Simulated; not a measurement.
A relaxed cell of Ti₃C₂ is given with its symmetry left out. It was relaxed at this level from a Materials Project cell.

Theory: DFT PBE, scalar-relativistic, plane waves, PAW. Cutoff 420 eV, Γ-centred mesh, Gaussian smearing, no spin polarisation.

```
Ti C
1.0
     3.07244    0.00000    0.00000
    -1.53622    2.66081    0.00000
     0.00000    0.00000   15.15278
Ti C
6 4
Direct
  0.33333 0.66667 0.84444
  0.66667 0.33333 0.34444
  0.66667 0.33333 0.15556
  0.33333 0.66667 0.65556
  0.00000 0.00000 0.00000
  0.00000 0.00000 0.50000
  0.66667 0.33333 0.91437
  0.33333 0.66667 0.41437
  0.66667 0.33333 0.58563
  0.33333 0.66667 0.08563
```

The zero of energy is the elements' standard structures at the same level; no fitted shifts are applied.

(1) Find its symmetry and describe it.

(2) How far does it lie from the elements in energy?

(3) Is it a metal?

Results:

(1) P6_3/mmc (No. 194). Conventional cell: a = 3.072 Å, c = 15.153 Å. Ti on a site of symmetry 3m has 3 C at 2.07 Å and 4 Ti at 2.86–2.95 Å; around Ti on a site of symmetry -3m lie 6 C at 2.20 Å; C is surrounded by 3 Ti at 2.07 Å and 3 Ti at 2.20 Å.

(2) −0.70 eV/atom. It lies below the elements, which doesn't yet make it stable against other compounds or structures.

(3) Yes, bands cross the Fermi level on the 12×12×4 mesh.

The last run used a 12×12×4 mesh (in the run's order of axes) for its 10-atom cell and Gaussian smearing of 0.10 eV. The reference form of C is held partly by dispersion forces, which this level lacks. A structure relaxed within its symmetry needn't be a true minimum.

Wall times with 10 atoms in the input, where recorded: PBE single point (2 runs), 1.5 to 5.3 s each; PBE cell relaxation, 54 s. They ran on one thread of AMD EPYC 9R45 (Zen 5). Launch command: `dft run input.yaml --threads 1 --pin off --max-ram 2560MiB --backend cpu --events-out ev --progress --plain --runs-dir out`. This isn't a like-for-like benchmark. The hosts were shared, and the program was a development build.
